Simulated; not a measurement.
Relaxation of YCu

Level of theory: DFT PBE, scalar-relativistic, plane waves, PAW. Run with 420 eV cutoff, 12×12×12 k-mesh, Gaussian smearing of 0.10 eV, no spin polarisation.

What was changed in ScAg: Ag → Cu, Sc → Y on all its sites, cell and atoms relaxed.

Command:

```bash
dft run input.yaml --threads 1 --pin off --max-ram 1331MiB --backend cpu --events-out ev --progress --plain --runs-dir out
```

Input:

```yaml
crystal:
  lattice:
    - [3.4896884968, 0.0, 0.0]
    - [0.0, 3.4896884968, 0.0]
    - [0.0, 0.0, 3.4896884968]
  atoms:
    - { symbol: "Y", position: [0.5, 0.5, 0.5] }
    - { symbol: Cu, position: [0.0, 0.0, 0.0] }
basis:
  ecutwfc: 420
kpoints:
  mp_grid: { grid: [12, 12, 12] }
hamiltonian:
  xc: pbe
scf:
  occupations: { method: gaussian, width: 0.1 }
output:
  forces: true
  stress: true
  eigenvalues: true
relax:
  adjacent_minimum: "off"
  f_tol: 0.01
  max_steps: 60
  cell: { stress_tol: 0.1 }
```

F is the free energy. Steps run on the plane waves of an earlier cell, but the last one, and at times one on the way, on a freshly chosen basis, so a repeated geometry can differ a little in energy.

Steps:

```tsv
step	F − F(1) (eV)	largest force component (eV/Å)	V (Å³/atom)	P (GPa)
1	0.0000	0.000	21.249	-0.50
2	-0.0004	0.000	21.015	0.27
3	-0.0005	0.000	21.096	0.00
4	-0.0005	0.000	21.096	0.00
```

Relaxed structure:

```
CELL_PARAMETERS angstrom
3.48132 0.00000 0.00000
0.00000 3.48132 0.00000
0.00000 0.00000 3.48132
ATOMIC_POSITIONS crystal
Y 0.50000 0.50000 0.50000
Cu 0.00000 0.00000 0.00000
```

It takes space group Pm-3m (No. 221, cubic). The conventional cell has a = 3.481 Å, b = 3.481 Å, c = 3.481 Å, α = 90.00°, β = 90.00°, γ = 90.00°. Around Y (site symmetry m-3m) lie 8 Cu at 3.01 Å. Cu (site symmetry m-3m) has 8 Y at 3.01 Å as nearest neighbours.

The run converged. The run took about 6 core-seconds.